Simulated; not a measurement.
CrCuSe2:

```
Se Cu Cr
1.0
     1.83800    1.06117    6.45667
    -1.83800    1.06117    6.45667
     0.00000   -2.12234    6.45667
Se Cu Cr
2 1 1
Direct
  0.26100 0.26100 0.26100
  0.73900 0.73900 0.73900
  0.85600 0.85600 0.85600
  0.00000 0.00000 0.00000
```

Alike in all runs: program unnamed; functional PBEsol; potentials or basis built-in PAW; cutoff 420 eV (not typed: the program's choice for these potentials); k mesh 9 × 9 × 9; occupations fermi-dirac, width 0.05 eV.

The same cell was started in several ways:

```csv
start,free energy over the lowest (meV/atom),net moment (μB),site or absolute moments (μB),gap
"collinear spin, ferromagnetic start of up to 4.5 μB",0.0,3.00,"Se -0.03, -0.07; Cu -0.01; Cr +2.81",0.10 eV
"collinear spin, ferrimagnetic start of up to 1.5 μB",0.0,-3.00,"Se +0.03, +0.07; Cu +0.01; Cr -2.81",0.10 eV
no spin polarisation,255.5,-,-,none (metal or under the smearing width)
"collinear spin, antiferromagnetic start of up to 3 μB",0.0,-3.00,"Se +0.03, +0.07; Cu +0.01; Cr -2.81",0.10 eV
"collinear spin, random start of up to 1.41 μB",0.0,3.00,"Se -0.03, -0.07; Cu -0.01; Cr +2.81",0.10 eV
"collinear spin, ferromagnetic start of up to 3 μB",0.0,3.00,"Se -0.03, -0.07; Cu -0.01; Cr +2.81",0.10 eV
```

Allowing spin polarisation gains 256 meV/atom. A still lower state may exist.

Caveats: odd divisions of the mesh miss points on the zone boundary, where band edges often lie, so the gap on the mesh can be too wide (some runs).

Run times: 6 timed runs behind this (PBEsol single point; inputs of 4 atoms) needed 59 s to 2 min of wall time each (median 89 s), on one thread of Intel Xeon at 2.3 GHz. Launch command: `dft run input.yaml --threads 1 --pin off --max-ram 3584MiB --backend cpu --events-out ev --progress --plain --runs-dir out`. The hosts were shared, so the times are rough. The program was a development build.
